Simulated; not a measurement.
How far is PAW off for GaIr?

```
Ga Ir
1.0
     3.00400    0.00000    0.00000
     0.00000    3.00400    0.00000
     0.00000    0.00000    3.00400
Ga Ir
1 1
Cartesian
  0.0000 0.0000 0.0000
  1.5020 1.5020 1.5020
```

Atoms are numbered in the order listed.

The conventional cell has a = 3.004 Å, b = 3.004 Å, c = 3.004 Å, α = 90.00°, β = 90.00°, γ = 90.00°. Around Ga (atom 1) lie 8 Ir at 2.60 Å. Around Ir (atom 2) lie 8 Ga at 2.60 Å.

The geometry is COD entry 1523837, unchecked; take it as a test cell.

No spin–orbit coupling, which matters for the heavy atoms here.

Levels of theory: DFT, PBE, PAW with the program's default frozen-core files, scalar-relativistic; DFT, PBE, all-electron PAW with datasets made for the crystal, scalar-relativistic; DFT, PBE, all-electron LAPW, scalar-relativistic.

For PAW: a Γ-centred 12×12×12 k mesh, Fermi–Dirac smearing of 0.05 eV, cutoff 420 eV, no spin polarisation. The crystal-made all-electron datasets (AE datasets) take a cutoff of 300 eV at this cell. LAPW targets a basis error of 0.25 meV/atom. The runs share mesh, smearing and spin set-up. Plane-wave (PAW) pressures include the program's estimate of the Pulay term.

Stress and pressure are positive in compression.

Levels count from the Fermi level.

| quantity | PAW | AE datasets | LAPW |
| --- | --- | --- | --- |
| pressure (GPa) | 12.92 | 12.95 | 12.95 |
| highest filled level at R (eV) | -0.110 | -0.111 | -0.111 |
| lowest empty level at R (eV) | 3.435 | 3.434 | 3.434 |
| highest filled level at M (eV) | -0.218 | -0.218 | -0.218 |
| lowest empty level at M (eV) | 2.893 | 2.893 | 2.893 |

PAW's pressure differs from the LAPW value by -0.02 GPa.

Time and hardware: 3 timed runs behind this (inputs of 2 atoms) took 14 to 37 s of wall time each, on one thread (processor not recorded). Launch command: `dft run input.yaml --threads 1 --pin off --max-ram 2048MiB --backend cpu --events-out ev --progress --plain --runs-dir out`. The program was a development build.
